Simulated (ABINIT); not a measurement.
# PbSe (Clausthalite) (Fm-3m) in ABINIT: settings compared, part 2 of 2

ABINIT 10.8.3 (patched build). The steps go on from the part before.

## 4. Equation of state, revPBE

Contents of run.abi:

```
ndtset 7
getwfk -1
scalecart1 3*0.9795861087
scalecart2 3*0.9864848297
scalecart3 3*0.9932883884
scalecart4 3*1.0000000000
scalecart5 3*1.0066227096
scalecart6 3*1.0131594038
scalecart7 3*1.0196128224

pp_dirpath "./"
pseudos "Pb.GGA_PBE-JTH_sp.xml, Se.GGA_PBE-JTH.xml"

acell 8.1795146323 8.1795146323 8.1795146323
rprim
     0.0000000000     0.7071067812     0.7071067812
     0.7071067812     0.0000000000     0.7071067812
     0.7071067812     0.7071067812     0.0000000000
ntypat 2
znucl 82 34
natom 2
typat 1 2
xred
     0.0000000000     0.0000000000     0.0000000000
     0.5000000000     0.5000000000     0.5000000000

ecut 408.170794 eV
pawecutdg 30.0

kptopt 1
ngkpt 8 8 8
nshiftk 1
shiftk 0.0 0.0 0.0

ixc 14

nband 9
occopt 3
tsmear 0.05 eV

nstep 100
tolvrs 1.0e-9

iomode 3
prtwf 1
prtden 0
prteig 0
prtebands 0
```

Potentials or basis: JTH PAW PBE v2.0 sp.

Launch:

```console
$ abinit run.abi > log 2>&1
```

run.abo:

```text
.Version 10.8.3 of ABINIT
 DATASET    1 : space group Fm -3 m (#225); Bravais cF (face-center cubic)
================================================================================
 Values of the parameters that define the memory need for DATASET  1.
     intxc =       0    ionmov =       0      iscf =      17    lmnmax =      13
     lnmax =       5     mgfft =      30  mpssoang =       3    mqgrid =    3001
     natom =       2  nloc_mem =       2    nspden =       1   nspinor =       1
    nsppol =       1      nsym =      48    n1xccc =       1    ntypat =       2
    occopt =       3   xclevel =       2
       mpw =        1036          nfft =       27000          nkpt =          29
 PAW method is used; the additional fine FFT grid is defined by:
   mgfftf=        40    nfftf =     64000
================================================================================
================================================================================
[... 71 lines left out ...]
 DATASET    7 : space group Fm -3 m (#225); Bravais cF (face-center cubic)
[... 1437 lines left out ...]
                      -0.0000000000E+00 -0.0000000000E+00 -0.0000000000E+00
            fcart5    -0.0000000000E+00 -0.0000000000E+00 -0.0000000000E+00
                      -0.0000000000E+00 -0.0000000000E+00 -0.0000000000E+00
[... 38 lines left out ...]
                       0.0000000000E+00  0.0000000000E+00  0.0000000000E+00
           xangst1     0.0000000000E+00  0.0000000000E+00  0.0000000000E+00
                       2.9981702216E+00  2.9981702216E+00  2.9981702216E+00
           xangst2     0.0000000000E+00  0.0000000000E+00  0.0000000000E+00
                       3.0192847920E+00  3.0192847920E+00  3.0192847920E+00
           xangst3     0.0000000000E+00  0.0000000000E+00  0.0000000000E+00
                       3.0401081039E+00  3.0401081039E+00  3.0401081039E+00
           xangst4     0.0000000000E+00  0.0000000000E+00  0.0000000000E+00
                       3.0606499980E+00  3.0606499980E+00  3.0606499980E+00
           xangst5     0.0000000000E+00  0.0000000000E+00  0.0000000000E+00
                       3.0809197941E+00  3.0809197941E+00  3.0809197941E+00
           xangst6     0.0000000000E+00  0.0000000000E+00  0.0000000000E+00
                       3.1009263272E+00  3.1009263272E+00  3.1009263272E+00
           xangst7     0.0000000000E+00  0.0000000000E+00  0.0000000000E+00
                       3.1206779828E+00  3.1206779828E+00  3.1206779828E+00
             xred      0.0000000000E+00  0.0000000000E+00  0.0000000000E+00
                       5.0000000000E-01  5.0000000000E-01  5.0000000000E-01
 Calculation completed.
```

What came out:

| Quantity | Value |
| --- | --- |
| Equilibrium volume | 30.79 Å³/atom (rough: see the caveat) |
| Bulk modulus | 46 GPa (rough) |

Energy against volume, from the lowest point:
```
volume (Å³/atom)  energy (meV/atom)
          26.951              84.37
          27.524              58.70
          28.097              38.34
          28.671              22.62
          29.244              11.27
          29.818               3.90
          30.391               0.00
```

Caveat: pressures at fixed basis lie under the slope of the energies; the minimum lies near or beyond the end of the volumes run; the PAW data sets were made with another functional, which shifts forces and pressure a little; this set keeps more shells in the core, which shifts pressures and gaps.

## 5. Equation of state, LDA

Edit run.abi of step 4 so:

```diff
@@ -1 +1,2 @@
+# Datasets: one volume each
 ndtset 7
@@ -10,5 +11,7 @@
 
+# Pseudopotentials
 pp_dirpath "./"
-pseudos "Pb.GGA_PBE-JTH_sp.xml, Se.GGA_PBE-JTH.xml"
+pseudos "Pb.hgh, Se.hgh"
 
+# Structure
 acell 8.1795146323 8.1795146323 8.1795146323
@@ -26,5 +29,6 @@
 
-ecut 408.170794 eV
-pawecutdg 30.0
+# Plane-wave basis
+ecut 20.0
 
+# k points
 kptopt 1
@@ -34,4 +38,6 @@
 
-ixc 14
+# Exchange and correlation
+ixc 7
 
+# Bands and occupations
 nband 9
@@ -40,5 +46,7 @@
 
+# SCF cycle
 nstep 100
-tolvrs 1.0e-9
+tolvrs 1.0e-10
 
+# Output
 iomode 3
@@ -48 +56,2 @@
 prtebands 0
+enunit 2
```

Potentials or basis: HGH LDA.

Launch:

```console
$ abinit run.abi > log 2>&1
```

run.abo:

```text
.Version 10.8.3 of ABINIT
 DATASET    1 : space group Fm -3 m (#225); Bravais cF (face-center cubic)
================================================================================
 Values of the parameters that define the memory need for DATASET  1.
     intxc =       0    ionmov =       0      iscf =       7    lmnmax =       6
     lnmax =       6     mgfft =      36  mpssoang =       3    mqgrid =    3001
     natom =       2  nloc_mem =       1    nspden =       1   nspinor =       1
    nsppol =       1      nsym =      48    n1xccc =       0    ntypat =       2
    occopt =       3   xclevel =       1
       mpw =        1572          nfft =       46656          nkpt =          29
================================================================================
================================================================================
[... 61 lines left out ...]
 DATASET    7 : space group Fm -3 m (#225); Bravais cF (face-center cubic)
================================================================================
 Values of the parameters that define the memory need for DATASET  7.
     intxc =       0    ionmov =       0      iscf =       7    lmnmax =       6
     lnmax =       6     mgfft =      36  mpssoang =       3    mqgrid =    3001
     natom =       2  nloc_mem =       1    nspden =       1   nspinor =       1
    nsppol =       1      nsym =      48    n1xccc =       0    ntypat =       2
    occopt =       3   xclevel =       1
       mpw =        1768          nfft =       46656          nkpt =          29
================================================================================
================================================================================
[... 1255 lines left out ...]
           etotal2    -1.3187165500E+01
           etotal3    -1.3186761551E+01
           etotal4    -1.3186112016E+01
           etotal5    -1.3185219502E+01
           etotal6    -1.3184126181E+01
           etotal7    -1.3182849764E+01
            fcart1    -0.0000000000E+00 -0.0000000000E+00 -0.0000000000E+00
                      -0.0000000000E+00 -0.0000000000E+00 -0.0000000000E+00
            fcart2    -0.0000000000E+00 -0.0000000000E+00 -0.0000000000E+00
                      -0.0000000000E+00 -0.0000000000E+00 -0.0000000000E+00
            fcart3    -0.0000000000E+00 -0.0000000000E+00 -0.0000000000E+00
                      -0.0000000000E+00 -0.0000000000E+00 -0.0000000000E+00
            fcart4    -0.0000000000E+00 -0.0000000000E+00 -0.0000000000E+00
                      -0.0000000000E+00 -0.0000000000E+00 -0.0000000000E+00
            fcart5    -0.0000000000E+00 -0.0000000000E+00 -0.0000000000E+00
                      -0.0000000000E+00 -0.0000000000E+00 -0.0000000000E+00
[... 38 lines left out ...]
                       0.0000000000E+00  0.0000000000E+00  0.0000000000E+00
           xangst1     0.0000000000E+00  0.0000000000E+00  0.0000000000E+00
                       2.9981702216E+00  2.9981702216E+00  2.9981702216E+00
           xangst2     0.0000000000E+00  0.0000000000E+00  0.0000000000E+00
                       3.0192847920E+00  3.0192847920E+00  3.0192847920E+00
           xangst3     0.0000000000E+00  0.0000000000E+00  0.0000000000E+00
                       3.0401081039E+00  3.0401081039E+00  3.0401081039E+00
           xangst4     0.0000000000E+00  0.0000000000E+00  0.0000000000E+00
                       3.0606499980E+00  3.0606499980E+00  3.0606499980E+00
           xangst5     0.0000000000E+00  0.0000000000E+00  0.0000000000E+00
                       3.0809197941E+00  3.0809197941E+00  3.0809197941E+00
           xangst6     0.0000000000E+00  0.0000000000E+00  0.0000000000E+00
                       3.1009263272E+00  3.1009263272E+00  3.1009263272E+00
           xangst7     0.0000000000E+00  0.0000000000E+00  0.0000000000E+00
                       3.1206779828E+00  3.1206779828E+00  3.1206779828E+00
             xred      0.0000000000E+00  0.0000000000E+00  0.0000000000E+00
                       5.0000000000E-01  5.0000000000E-01  5.0000000000E-01
 Calculation completed.
```

Results:

* Equilibrium volume: 27.00 Å³/atom (rough: see the caveat)
* Bulk modulus: 55 GPa (rough)

Energy against volume, from the lowest point:
```csv
volume (Å³/atom),energy (meV/atom)
26.951,0.00
27.524,1.70
28.097,7.20
28.671,16.04
29.244,28.18
29.818,43.05
30.391,60.42
```

Caveat: the cutoff is too short for stress, so the log's stress isn't used; pressures at fixed basis lie under the slope of the energies; the minimum lies near or beyond the end of the volumes run; HGH potentials are hard and often keep d shells in the core, so these values are rough.

## 6. Equation of state, PBE+D3

Contents of run.abi:

```
# Datasets: one volume each
ndtset 7
getwfk -1
scalecart1 3*0.9795861087
scalecart2 3*0.9864848297
scalecart3 3*0.9932883884
scalecart4 3*1.0000000000
scalecart5 3*1.0066227096
scalecart6 3*1.0131594038
scalecart7 3*1.0196128224

# Pseudopotentials
pp_dirpath "./"
pseudos "Pb.GGA_PBE-JTH.xml, Se.GGA_PBE-JTH.xml"

# Structure
acell 3*1.0
rprim
     0.0000000000     5.7837902633     5.7837902633
     5.7837902633     0.0000000000     5.7837902633
     5.7837902633     5.7837902633     0.0000000000
ntypat 2
znucl 82 34
natom 2
typat 1 2
xred
     0.0000000000     0.0000000000     0.0000000000
     0.5000000000     0.5000000000     0.5000000000

# Plane-wave basis
ecut 17.0
pawecutdg 34.0

# k points
kptopt 1
ngkpt 8 8 8
nshiftk 1
shiftk 0.0 0.0 0.0

# Exchange and correlation
ixc 11
vdw_xc 6

# Bands and occupations
nband 14
occopt 3
tsmear 0.05 eV

# SCF cycle
nstep 100
tolvrs 1.0e-9

# Output
iomode 3
prtwf 1
prtden 0
prteig 0
prtebands 0
enunit 2
```

Potentials or basis: JTH PAW PBE v2.0.

Launch:

```console
$ abinit run.abi > log 2>&1
```

run.abo:

```text
.Version 10.8.3 of ABINIT
 DATASET    1 : space group Fm -3 m (#225); Bravais cF (face-center cubic)
================================================================================
 Values of the parameters that define the memory need for DATASET  1.
     intxc =       0    ionmov =       0      iscf =      17    lmnmax =      18
     lnmax =       6     mgfft =      30  mpssoang =       3    mqgrid =    3001
     natom =       2  nloc_mem =       2    nspden =       1   nspinor =       1
    nsppol =       1      nsym =      48    n1xccc =       1    ntypat =       2
    occopt =       3   xclevel =       2
       mpw =        1243          nfft =       27000          nkpt =          29
 PAW method is used; the additional fine FFT grid is defined by:
   mgfftf=        45    nfftf =     91125
================================================================================
================================================================================
[... 71 lines left out ...]
 DATASET    7 : space group Fm -3 m (#225); Bravais cF (face-center cubic)
================================================================================
 Values of the parameters that define the memory need for DATASET  7.
     intxc =       0    ionmov =       0      iscf =      17    lmnmax =      18
     lnmax =       6     mgfft =      32  mpssoang =       3    mqgrid =    3001
     natom =       2  nloc_mem =       2    nspden =       1   nspinor =       1
    nsppol =       1      nsym =      48    n1xccc =       1    ntypat =       2
    occopt =       3   xclevel =       2
       mpw =        1387          nfft =       32768          nkpt =          29
 PAW method is used; the additional fine FFT grid is defined by:
   mgfftf=        45    nfftf =     91125
================================================================================
================================================================================

--------------------------------------------------------------------------------
------------- Echo of variables that govern the present computation ------------
--------------------------------------------------------------------------------
 -outvars: echo values of preprocessed input variables --------
            acell      1.0000000000E+00  1.0000000000E+00  1.0000000000E+00 Bohr
              amu      2.07200000E+02  7.89600000E+01
             ecut      1.70000000E+01 Hartree
           enunit           2
           getwfk          -1
              ixc          11
           jdtset        1    2    3    4    5    6    7
[... 148 lines left out ...]
 Spheres core radius: rc_sph= 2.21132333
 Shapefunction is BESSEL type: shapef(r,l)=aa(1,l)*jl(q(1,l)*r)+aa(2,l)*jl(q(2,l)*r)
 Radius for shape functions =  2.00656599
 Compensation charge density is not taken into account in XC energy/potential

   1.09479230E+03                                ecore*ucvol(ha*bohr**3)
--------------------------------------------------------------------------------

[... 1319 lines left out ...]
-Cartesian components of stress tensor (GPa)         [Pressure= -2.4358E+00 GPa]
- sigma(1 1)=  2.43575767E+00  sigma(3 2)=  0.00000000E+00
- sigma(2 2)=  2.43575767E+00  sigma(3 1)=  0.00000000E+00
- sigma(3 3)=  2.43575767E+00  sigma(2 1)=  0.00000000E+00

== END DATASET(S) ==============================================================
================================================================================

 -outvars: echo values of variables after computation  --------
            acell      1.0000000000E+00  1.0000000000E+00  1.0000000000E+00 Bohr
           etotal1    -7.0835477314E+01
           etotal2    -7.0836604687E+01
           etotal3    -7.0837414299E+01
           etotal4    -7.0837880913E+01
           etotal5    -7.0838084768E+01
           etotal6    -7.0838046043E+01
           etotal7    -7.0837778130E+01
            fcart1    -0.0000000000E+00 -0.0000000000E+00 -0.0000000000E+00
                      -0.0000000000E+00 -0.0000000000E+00 -0.0000000000E+00
            fcart2    -0.0000000000E+00 -0.0000000000E+00 -0.0000000000E+00
                      -0.0000000000E+00 -0.0000000000E+00 -0.0000000000E+00
            fcart3    -0.0000000000E+00 -0.0000000000E+00 -0.0000000000E+00
                      -0.0000000000E+00 -0.0000000000E+00 -0.0000000000E+00
            fcart4    -0.0000000000E+00 -0.0000000000E+00 -0.0000000000E+00
                      -0.0000000000E+00 -0.0000000000E+00 -0.0000000000E+00
            fcart5    -0.0000000000E+00 -0.0000000000E+00 -0.0000000000E+00
                      -0.0000000000E+00 -0.0000000000E+00 -0.0000000000E+00
[... 38 lines left out ...]
                       0.0000000000E+00  0.0000000000E+00  0.0000000000E+00
           xangst1     0.0000000000E+00  0.0000000000E+00  0.0000000000E+00
                       2.9981702215E+00  2.9981702215E+00  2.9981702215E+00
           xangst2     0.0000000000E+00  0.0000000000E+00  0.0000000000E+00
                       3.0192847920E+00  3.0192847920E+00  3.0192847920E+00
           xangst3     0.0000000000E+00  0.0000000000E+00  0.0000000000E+00
                       3.0401081039E+00  3.0401081039E+00  3.0401081039E+00
           xangst4     0.0000000000E+00  0.0000000000E+00  0.0000000000E+00
                       3.0606499979E+00  3.0606499979E+00  3.0606499979E+00
           xangst5     0.0000000000E+00  0.0000000000E+00  0.0000000000E+00
                       3.0809197940E+00  3.0809197940E+00  3.0809197940E+00
           xangst6     0.0000000000E+00  0.0000000000E+00  0.0000000000E+00
                       3.1009263271E+00  3.1009263271E+00  3.1009263271E+00
           xangst7     0.0000000000E+00  0.0000000000E+00  0.0000000000E+00
                       3.1206779827E+00  3.1206779827E+00  3.1206779827E+00
             xred      0.0000000000E+00  0.0000000000E+00  0.0000000000E+00
                       5.0000000000E-01  5.0000000000E-01  5.0000000000E-01
 Calculation completed.
```

Results:

| Property | Result |
| --- | --- |
| Equilibrium volume | 29.42 Å³/atom |
| Bulk modulus | 47 GPa |
| Pressure derivative of the bulk modulus | 4.7 (rough: it moves with the points fitted) |

Energy against volume, from the lowest point:
```tsv
volume (Å³/atom)	energy (meV/atom)
26.951	35.48
27.524	20.14
28.097	9.12
28.671	2.77
29.244	0.00
29.818	0.53
30.391	4.17
```

Caveat: the cutoff is too short for stress, so the log's stress isn't used; pressures at fixed basis lie under the slope of the energies.

## 7. Against experiment

Step 3. Measured gap of PbSe: 0.15 eV (direct; 4.2 K; a printed reference work, monograph). This calculation gives 0.62 eV (+0.47 eV). 2 values of this kind are on record (0.15 to 0.28 eV); this one was drawn at random. Spin-orbit coupling on Pb, Se is left out. The value is that of r2SCAN, without temperature or zero-point motion.

Step 6. The cell as given is a measured one (28.67 Å³/atom); PBE+D3 puts the equilibrium volume +2.6 % from it, thermal expansion not counted.
